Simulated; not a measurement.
A run of the program is set up as follows.

Contents of input.yaml:

```yaml
crystal:
  lattice:
    - [3.593, 0.0, 0.0]
    - [0.0, 3.593, 0.0]
    - [0.0, 0.0, 3.593]
  atoms:
    - { symbol: Ni, position: [0.5, 0.5, 0.0], spin: 1.0 }
    - { symbol: Ni, position: [0.5, 0.0, 0.5], spin: 1.0 }
    - { symbol: Ni, position: [0.0, 0.5, 0.5], spin: 1.0 }
    - { symbol: Mn, position: [0.0, 0.0, 0.0], spin: 4.0 }
hamiltonian:
  xc: pbesol
  pseudopotentials: { kind: paw }
magnetization:
  spin_polarized: true
kpoints:
  mp_grid: { grid: [7, 7, 7] }
scf:
  occupations: { method: fermi_dirac, width: 0.05 }
output:
  forces: true
  stress: true
  eigenvalues: true
relax:
  f_tol: 0.01
  max_steps: 40
  cell: { stress_tol: 0.05, p_target: 20.0 }
```

Potentials or basis: built-in PAW.

Run with:

```sh
$ dft run input.yaml --threads 2 --pin off --max-ram 5632MiB --backend cpu --events-out ev --progress --plain --runs-dir out
```

Problem. Estimate the net moment.

Solution. 4.16 μB per cell.

Problem. Estimate the relaxed cell.

Solution. a = 3.412 Å, b = 3.412 Å, c = 3.412 Å, α = 90.00°, β = 90.00°, γ = 90.00°.

Step by step:
| step | energy change (eV) | largest force (eV/Å) | volume (Å³) |
| --- | --- | --- | --- |
| 1 | 0.0000 | 0.0000 | 46.38 |
| 2 | -0.1158 | 0.0000 | 41.54 |
| 3 | 0.1177 | 0.0000 | 39.15 |
| 4 | 0.0329 | 0.0000 | 39.77 |
| 5 | 0.0383 | 0.0000 | 39.72 |
| 6 | 0.0415 | 0.0000 | 39.72 |

Caveat: the plane-wave basis is chosen anew once the cell has moved, so the energies of steps on either side of that aren't comparable; the PAW data sets come from PBE, with cores solved anew for the run's functional, which leaves a small shift of forces and pressure.

The PBEsol cell relaxation behind this (4 atoms in its input) took 24 s on 2 threads of Arm Neoverse V2, with a peak memory of 0.38 GiB. The host was shared, so the time is rough. The program was a development build.
